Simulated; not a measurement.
A point defect in LiH

The calculation used DFT PBE, scalar-relativistic, plane waves, PAW. Settings: 420 eV cutoff, 2×2×2 k-mesh, shifted by half a step, Gaussian smearing of 0.01 eV, collinear spin in charge +1, -1 alone.

Host crystal, relaxed:

```
Li H
1.0
     0.00000    2.00355    2.00355
     2.00355    0.00000    2.00355
     2.00355    2.00355    0.00000
Li H
1 1
Cartesian
  0.0000 0.0000 0.0000
  2.0036 2.0036 2.0036
```

Supercell of 32 atoms, rows in host cell vectors: 1 -3 1; -3 1 1; 1 1 -3. Atoms relax at the host's cell, keeping the symmetry that the supercell leaves at the site. The cell is small, so energies carry finite-size errors of tenths of an eV. The host's Kohn–Sham gap is 2.98 eV. Atoms are taken from and returned to the elements' standard states. Charged cells are corrected for image charges with the computed static dielectric tensor (mean 14.9) and aligned with the host's potential at far atoms (alignment terms reach 1.55 eV; the program doubts the alignment in some charges, where it is up to 1.55 eV). No band-filling term is added, and the Fermi level counts from the host's valence band top.

Spin-orbit coupling is left out, which matters for the bands and energies of heavy elements. Starting moments were lost in some runs.

The defect is a foreign atom on a Li site at (0.000, 0.000, 0.000) of the host cell.

| charge | E_f at the valence band top (eV) | over the neutral state (eV) | moment (μB) | largest move (Å) | atoms near the site |
| --- | --- | --- | --- | --- | --- |
| +1 | 5.38 | -0.42 | 0.50 | 0.39 | 6 H at 2.39 Å |
| 0 | 5.80 | 0.00 | 0.00 | 0.39 | 6 H at 2.40 Å |
| -1 | 9.29 | 3.49 | 1.00 | 0.39 | 6 H at 2.40 Å |

Among the charges computed the stable one is +1 at the valence band top, changing to 0 at 0.42 eV. In charge -1 the extra carrier would gain by moving to a band edge of the host, so it isn't bound in the gap. In charge +1, -1 the cell has partly filled bands: a level of the defect may be part filled, the carrier may sit in the host's bands, or levels may cross between the k points, so transitions that involve it are doubtful. Fractional moments come from partly filled bands of the small cell.

Question: Which element is it? Judge by the nearest distance in charge 0 and covalent radii.
A. Co
B. Sb
C. Cs
D. Ge
E. Tl

Answer: C. The nearest neighbour is H at 2.40 Å, and the summed covalent radii with H are 1.57 Å for Co, 2.75 Å for Cs, 1.51 Å for Ge, 1.70 Å for Sb, 1.76 Å for Tl, so Cs fits best. Bonds can miss such sums by a tenth of an ångström or more.

Cost: 7 of the runs behind this took 1.2 to 8.7 s of wall time each (median 4.6 s), on 1 to 4 threads of Arm Neoverse V1 or Intel Xeon Platinum 8488C (Sapphire Rapids), where recorded. Of these: PBE single point, 1.2 s on 4 threads; PBE relaxation (3 runs), 5.6 to 8.7 s each on 4 threads. Launch command of the longest: `dft run input.yaml --threads 4 --pin off --max-ram 6144MiB --backend cpu --events-out ev --progress --plain --runs-dir out`. Each time covers all that its run computed. Some machines were shared, and the program was a development build.
